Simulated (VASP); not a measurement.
# Ba3V2O8 (R-3m) in VASP: single point with PBE+U

Aim: the single point of Ba3V2O8 with PBE+U.

All numbers are computed with VASP 6.6.1; they aren't measurements. Logs are shortened: lines on timing, memory, paths and dates and some standing lists are left out, and cuts for length are marked.

**1. Starting point**

Symmetry: R-3m, No. 166, trigonal system. Conventional cell: a = 5.432 Å, b = 5.432 Å, c = 20.735 Å, α = 90.00°, β = 90.00°, γ = 120.00°. Around Ba (site symmetry -3m) lie 6 O at 2.63 Å. Ba (site symmetry 3m) has 10 O at 2.48 to 2.77 Å as nearest neighbours. V (site symmetry 3m) has 4 O at 1.70 Å as nearest neighbours. Around O (site symmetry 3m) lie 1 V at 1.70 Å. O (site symmetry m) is surrounded by 1 V at 1.70 Å.

**2. Single point, PBE+U, collinear spin, typed start**

Contents of INCAR:

```
SYSTEM = Ba3V2O8
ALGO = Fast
EDIFF = 1E-6
ENCUT = 520
GGA = PE
ISIF = 2
ISMEAR = 1
ISPIN = 2
LASPH = .True.
LCHARG = .True.
LDAU = .True.
LDAUJ = 0 0 0
LDAUL = -1 2 -1
LDAUPRINT = 1
LDAUTYPE = 2
LDAUU = 0 6.61 0
LELF = .True.
LMAXMIX = 4
LORBIT = 11
LREAL = .False.
LVHAR = .True.
LWAVE = .False.
MAGMOM = 0 0 0 2 2 0 0 0 0 0 0 0 0
NBANDS = 68
NELM = 150
PREC = Accurate
SIGMA = 0.147
```

Contents of KPOINTS:

```
k-points
0
Gamma
  4 4 4
  0 0 0
```

Contents of POSCAR:

```
Ba3V2O8
1.0
    7.5893632642      0.0795779868      0.0507435446
    5.5922573498      5.1314155235      0.0507422676
    5.5922573498      2.2107472896      4.6310470171
Ba V O
3 2 8
Direct
    0.0000000000      0.0000000000      0.0000000000
    0.2042406543      0.2042406543      0.2042406543
    0.7957593457      0.7957593457      0.7957593457
    0.4060073946      0.4060073946      0.4060073946
    0.5939926054      0.5939926054      0.5939926054
    0.3239337913      0.3239337913      0.3239337913
    0.6760662087      0.6760662087      0.6760662087
    0.2674552768      0.2674552768      0.7717148426
    0.7717148426      0.2674552768      0.2674552768
    0.2674552768      0.7717148426      0.2674552768
    0.7325447232      0.7325447232      0.2282851574
    0.7325447232      0.2282851574      0.7325447232
    0.2282851574      0.7325447232      0.7325447232
```

Potentials or basis: VASP PAW PBE potentials, release 64 (Ba_sv, V_sv, O).

Run with:

```sh
cat potpaw_PBE.64/Ba_sv/POTCAR potpaw_PBE.64/V_sv/POTCAR potpaw_PBE.64/O/POTCAR > POTCAR
mpirun -np 1 vasp_std > vasp.out
```

OUTCAR:

```text
SYSTEM = Ba3V2O8
   EDIFF = 1E-6
   ENCUT = 520
   GGA = PE
   ISIF = 2
   ISMEAR = 1
   ISPIN = 2
   LASPH = .True.
   LORBIT = 11
   LREAL = .False.
   NELM = 150
   PREC = Accurate

 ion  position               nearest neighbor table
   1  0.000  0.000  0.000-   9 2.63  13 2.63  11 2.63   8 2.63  12 2.63  10 2.63   7 3.14   6 3.14
                             6 3.14   7 3.14   7 3.14   6 3.14   4 3.48   5 3.48   5 3.48   4 3.48
   2  0.204  0.204  0.204-   6 2.48  10 2.63   9 2.63   8 2.63  11 2.77  11 2.77  12 2.77  13 2.77
                            12 2.77  13 2.77   5 3.35   5 3.35   5 3.35   3 3.50   3 3.50   3 3.50
   3  0.796  0.796  0.796-   7 2.48  12 2.63  13 2.63  11 2.63   8 2.77   8 2.77  10 2.77   9 2.77
                            10 2.77   9 2.77   4 3.35   4 3.35   4 3.35   2 3.50   2 3.50   2 3.50
   4  0.406  0.406  0.406-  10 1.70   9 1.70   8 1.70   6 1.70   3 3.35   3 3.35   3 3.35   1 3.48
                             1 3.48   1 3.48
   5  0.594  0.594  0.594-  12 1.70  13 1.70  11 1.70   7 1.70   2 3.35   2 3.35   2 3.35   1 3.48
                             1 3.48   1 3.48
   6  0.324  0.324  0.324-   4 1.70   2 2.48   1 3.14   1 3.14   1 3.14
   7  0.676  0.676  0.676-   5 1.70   3 2.48   1 3.14   1 3.14   1 3.14
   8  0.267  0.267  0.772-   4 1.70   2 2.63   1 2.63   3 2.77   3 2.77
   9  0.772  0.267  0.267-   4 1.70   2 2.63   1 2.63   3 2.77   3 2.77
  10  0.267  0.772  0.267-   4 1.70   2 2.63   1 2.63   3 2.77   3 2.77
  11  0.733  0.733  0.228-   5 1.70   3 2.63   1 2.63   2 2.77   2 2.77
  12  0.733  0.228  0.733-   5 1.70   3 2.63   1 2.63   2 2.77   2 2.77
  13  0.228  0.733  0.733-   5 1.70   3 2.63   1 2.63   2 2.77   2 2.77

  LATTYP: Found a trigonal (rhomboedric) cell.
 ALAT       =     7.5899500867
 COS(alpha) =     0.7438738419

  Lattice vectors:

 A1 = (   7.5893632642,   0.0795779868,   0.0507435446)
 A2 = (   5.5922573498,   5.1314155235,   0.0507422676)
 A3 = (   5.5922573498,   2.2107472896,   4.6310470171)

Analysis of symmetry for initial positions (statically):
=====================================================================
 Subroutine PRICEL returns:
 Original cell was already a primitive cell.

 Routine SETGRP: Setting up the symmetry group for a
 trigonal (rhombohedral) supercell.

 Subroutine GETGRP returns: Found 12 space group operations
 (whereof 12 operations were pure point group operations)
 out of a pool of 12 trial point group operations.

The static configuration has the point symmetry D_3d.

Analysis of symmetry for dynamics (positions and initial velocities):
[... 1134 lines left out ...]
     63       9.3419      0.00000
     64       9.5978      0.00000
 Fermi energy:         2.3850230439

 spin component 2

 k-point     1 :       0.0000    0.0000    0.0000
  band No.  band energies     occupation
      1     -61.6231      1.00000
      2     -61.6229      1.00000
      3     -35.6291      1.00000
      4     -35.6291      1.00000
      5     -35.6291      1.00000
      6     -35.6291      1.00000
[... 860 lines left out ...]
     63       9.9327      0.00000
     64      10.2131      0.00000
 [bands above 64 left out]

------------------------ aborting loop because EDIFF is reached ----------------------------------------

  FORCE on cell =-STRESS in cart. coord.  units (eV):
  Direction    XX          YY          ZZ          XY          YZ          ZX
  --------------------------------------------------------------------------------------
  -------------------------------------------------------------------------------------
  Total       28.8903645     27.6220638     27.4826617      0.5942589      0.1498012      0.3789340
  in kB      262.0533667    250.5490996    249.2846368      5.3902938      1.3587892      3.4371643
  external PRESSURE =     253.9623677 kB  Pullay stress =       0.0000000 kB

 VOLUME and BASIS-vectors are now :
 -----------------------------------------------------------------------------
  energy-cutoff  :      520.00
  volume of cell :      176.63
      direct lattice vectors                 reciprocal lattice vectors
     7.589363264  0.079577987  0.050743545     0.133902150 -0.145013243 -0.092468863
     5.592257350  5.131415524  0.050742268    -0.001451298  0.197374021 -0.092468949
     5.592257350  2.210747290  4.631047017    -0.001451298 -0.000573676  0.217960275

 POSITION                                       TOTAL-FORCE (eV/Angst)
 -----------------------------------------------------------------------------------
      0.00000      0.00000      0.00000         0.000000     -0.000000     -0.000000
      3.83439      1.51582      0.96658        -0.000864     -0.000342     -0.000218
     14.93949      5.90592      3.76596         0.000864      0.000342      0.000218
      7.62233      3.01328      1.92144        -0.038777     -0.015329     -0.009775
     11.15154      4.40846      2.81109         0.038777      0.015329      0.009775
      6.08149      2.40415      1.53303        -0.589646     -0.233101     -0.148639
     12.69238      5.01759      3.19951         0.589646      0.233101      0.148639
      7.84112      3.09977      3.60099         0.141042      0.055757      0.679205
      8.84818      2.02511      1.29133         0.540080     -0.370067     -0.235976
      7.84112      4.57255      1.29133         0.141042      0.639330     -0.235977
     10.93276      4.32197      1.13154        -0.141042     -0.055757     -0.679205
     10.93276      2.84919      3.44120        -0.141042     -0.639330      0.235977
      9.92570      5.39663      3.44120        -0.540080      0.370067      0.235976
 -----------------------------------------------------------------------------------
    total drift:                                0.000000      0.000000      0.000000

  FREE ENERGIE OF THE ION-ELECTRON SYSTEM (eV)
  ---------------------------------------------------
  free  energy   TOTEN  =       -84.2052040734 eV

  energy  without entropy=      -84.2238259008  energy(sigma->0) =      -84.21141135

 total charge

# of ion       s       p       d       tot
------------------------------------------
    1        2.006   5.657   0.340   8.004
    2        2.014   5.664   0.390   8.067
    3        2.014   5.664   0.390   8.067
    4        2.457   6.513   3.261  12.231
    5        2.457   6.513   3.261  12.231
    6        1.583   3.459   0.000   5.042
    7        1.583   3.459   0.000   5.042
    8        1.585   3.489   0.000   5.075
    9        1.585   3.489   0.000   5.075
   10        1.585   3.489   0.000   5.075
   11        1.585   3.489   0.000   5.075
   12        1.585   3.489   0.000   5.075
   13        1.585   3.489   0.000   5.075
--------------------------------------------------
tot         23.627  57.863   7.642  89.133

 magnetization (x)

# of ion       s       p       d       tot
------------------------------------------
    1       -0.000   0.000  -0.000  -0.000
    2       -0.000   0.000  -0.000  -0.000
    3       -0.000   0.000  -0.000  -0.000
    4        0.000  -0.000  -0.000  -0.000
    5        0.000  -0.000  -0.000  -0.000
    6        0.000   0.000   0.000   0.000
    7        0.000   0.000   0.000   0.000
    8        0.000   0.000   0.000   0.000
    9        0.000   0.000   0.000   0.000
   10        0.000   0.000   0.000   0.000
   11        0.000   0.000   0.000   0.000
   12        0.000   0.000   0.000   0.000
   13        0.000   0.000   0.000   0.000
--------------------------------------------------
tot         -0.000   0.000  -0.000   0.000
```

It took 8.2 min on 1 thread of Intel Xeon 6975P-C (Granite Rapids), shared host; peak memory 0.69 GiB.

Results:

- Free energy: -84.2052 eV
- Pressure: 25.4 GPa
- Largest force: 0.696 eV/Å
- Band gap on the k mesh: 4.59 eV, indirect (least direct gap 4.74 eV)
- Net moment: 0.00 μB per cell
- Valence electrons inside the program's atomic spheres: Ba 8.00, 8.07; V 12.23; O 5.04, 5.08

Forces in eV/Å, atoms in the order of the input:
```
Ba   0.000  0.000  0.000
Ba  -0.001  0.000  0.000
Ba   0.001  0.000  0.000
V   -0.039 -0.015 -0.010
V    0.039  0.015  0.010
O   -0.590 -0.233 -0.149
O    0.590  0.233  0.149
O    0.141  0.056  0.679
O    0.540 -0.370 -0.236
O    0.141  0.639 -0.236
O   -0.141 -0.056 -0.679
O   -0.141 -0.639  0.236
O   -0.540  0.370  0.236
```

Eigenvalues of the final occupation matrices:
```csv
site,spin,trace,eigenvalues
site 4 d,1,1.66,0.21 0.21 0.40 0.42 0.42
site 4 d,2,1.66,0.21 0.21 0.40 0.42 0.42
site 5 d,1,1.66,0.21 0.21 0.40 0.42 0.42
site 5 d,2,1.66,0.21 0.21 0.40 0.42 0.42
```

Caveat: spin-orbit coupling is left out, which moves the levels of the heavy elements.
